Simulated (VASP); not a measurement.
# Settings for GaP: relaxation of the atoms

GaP, P1 (no. 1), 8 atoms in the cell. PBE with D3(BJ), relaxation of the atoms; PAW potentials Ga_d, P (PBE set). VASP 6.6.1.

Wanted: energy within 1 meV/atom; two shortest distances of each atom within 0.01 Å.

POSCAR:
```
GaP
1.0
    5.4505000000      0.0000000000      0.0000000000
    0.0000000000      5.4505000000      0.0000000000
    0.0000000000      0.0000000000      5.4505000000
Ga P
4 4
Direct
    0.0081990000      0.0052790000      0.0011360000
    0.4872420000      0.5063440000      0.0026100000
    0.4969810000      0.0022220000      0.5015700000
    0.0075450000      0.4951970000      0.5038850000
    0.7444450000      0.7427650000      0.7408080000
    0.2614180000      0.2453410000      0.7432190000
    0.2438670000      0.7415670000      0.2470390000
    0.7503030000      0.2612850000      0.2597330000
```

The series start from Force threshold EDIFFG (eV/Å): -0.02; Electronic threshold EDIFF (eV): 1e-6; Relaxation method: conjugate gradient, POTIM 0.5; Mixing and least electronic steps: default. Each series keeps the choices made before it, and each single choice may use up half of a tolerance.

## Force threshold EDIFFG (eV/Å)

| Force threshold EDIFFG (eV/Å) | Energy less reference (meV/atom) | Two shortest distances of each atom, largest deviation (Å) |
|---|---|---|
| -0.1 | 0.6 | 0.005 |
| -0.05 | 0.1 | 0.002 |
| -0.02 | 0.0 | 0.001 |
| -0.01 | 0.0 | 0.001 |
| -0.003 (reference) | 0.0 | 0.000 |

Chosen: -0.05, the loosest value from which every tighter one stays within half of the tolerance.

## Electronic threshold EDIFF (eV)

| Electronic threshold EDIFF (eV) | Energy less reference (meV/atom) | Two shortest distances of each atom, largest deviation (Å) | SCF iterations | Time (s) |
|---|---|---|---|---|
| 0.001 | 0.3 | 0.001 | 41 | 45 |
| 0.0001 | 0.2 | 0.001 | 41 | 41 |
| 1e-5 | 0.0 | 0.002 | 55 | 53 |
| 1e-6 | 0.0 | 0.001 | 80 | 81 |
| 1e-7 (reference) | 0.0 | 0.000 | 83 | 70 |

Chosen: 0.001.

## Relaxation method

| Relaxation method | Energy less reference (meV/atom) | Two shortest distances of each atom, largest deviation (Å) | SCF iterations | Time (s) |
|---|---|---|---|---|
| conjugate gradient, POTIM 0.5 | 0.0 | 0.000 | 41 | 45 |
| conjugate gradient, POTIM 0.2 | 0.2 | 0.002 | 29 | 29 |
| conjugate gradient, POTIM 1.0 | -0.1 | 0.001 | 62 | 62 |
| quasi-Newton, POTIM 0.5 | 0.2 | 0.004 | 20 | 17 |
| quasi-Newton, POTIM 0.3, 10 steps kept | 0.2 | 0.004 | 23 | 21 |
| quasi-Newton, POTIM 0.5, at least 5 electronic steps | 0.0 | 0.001 | 35 | 26 |
| damped dynamics, POTIM 0.2, SMASS 0.4 | -0.3 | 0.001 | 47 | 43 |
| damped dynamics, POTIM 0.4, SMASS 0.8 | -0.2 | 0.002 | 33 | 31 |
| velocity quench, POTIM 0.1 | -0.1 | 0.002 | 29 | 28 |

Chosen: quasi-Newton, POTIM 0.5, the fastest of those that stay within half of the tolerance.

## Mixing and least electronic steps

| Mixing and least electronic steps | Energy less reference (meV/atom) | Two shortest distances of each atom, largest deviation (Å) | SCF iterations | Time (s) |
|---|---|---|---|---|
| default | 0.0 | 0.000 | 20 | 17 |
| MAXMIX 40 | -0.1 | 0.002 | 23 | 24 |
| NELMIN 4 | -0.1 | 0.002 | 27 | 25 |
| NELMIN 4, MAXMIX 40 | -0.1 | 0.002 | 27 | 24 |
| ALGO Fast | -0.1 | 0.001 | 26 | 20 |

Chosen: default; no other choice that stays within half of the tolerance saves 30 % of the time.

## All choices together

| Input | Energy less reference (meV/atom) | Two shortest distances of each atom, largest deviation (Å) | Time (s) |
|---|---|---|---|
| program defaults (naive) | 0.1 | 0.003 | 66 |
| chosen settings | 0.6 | 0.008 | 17 |
| reference settings throughout | 0.0 | 0.000 | 88 |

The tolerance is met.

## The input

INCAR:
```
SYSTEM = GaP
PREC     = Normal         ! precision mode
ENCUT    = 350            ! plane-wave cutoff, eV
EDIFF    = 0.001          ! SCF threshold, eV
ISMEAR   = 0              ! smearing method
SIGMA    = 0.05           ! smearing width, eV
LREAL    = .False.        ! projectors in reciprocal space
LASPH    = .True.         ! aspherical terms in the spheres
NELM     = 100            ! most SCF steps
ALGO     = Normal         ! electronic algorithm
LWAVE    = .False.        ! write WAVECAR
LCHARG   = .False.        ! write CHGCAR
GGA      = PE             ! functional
IVDW     = 12             ! dispersion correction
IBRION   = 1              ! ionic algorithm
NSW      = 150            ! ionic steps
ISIF     = 2              ! what is computed and relaxed
EDIFFG   = -0.05          ! ionic threshold
POTIM    = 0.5            ! step
KPAR     = 4             
```

KPOINTS:
```
k-points
0
Gamma
  3 3 3
```

Commands:
```
cat potpaw_PBE.64/Ga_d/POTCAR potpaw_PBE.64/P/POTCAR > POTCAR
mpirun -np 4 vasp_std > vasp.out
```

The naive input happens to agree within the tolerance here, in 66 s.

Limits: the start was distorted on purpose (atoms moved at random), so the space group given is the start's and not the crystal's.

The chosen input took VASP 6.6.1 17 s on 4 cores (Intel Xeon Platinum 8488C (Sapphire Rapids)), a shared host.

## An input that fails: ionic step far too long

It stopped.

Changes against the starting input:
```
- NELM = 100
- IBRION = 2
- NSW = 150
- POTIM = 0.5
+ NELM = 60
+ IBRION = 3
+ NSW = 30
+ POTIM = 5.0
+ SMASS = 0.4
```
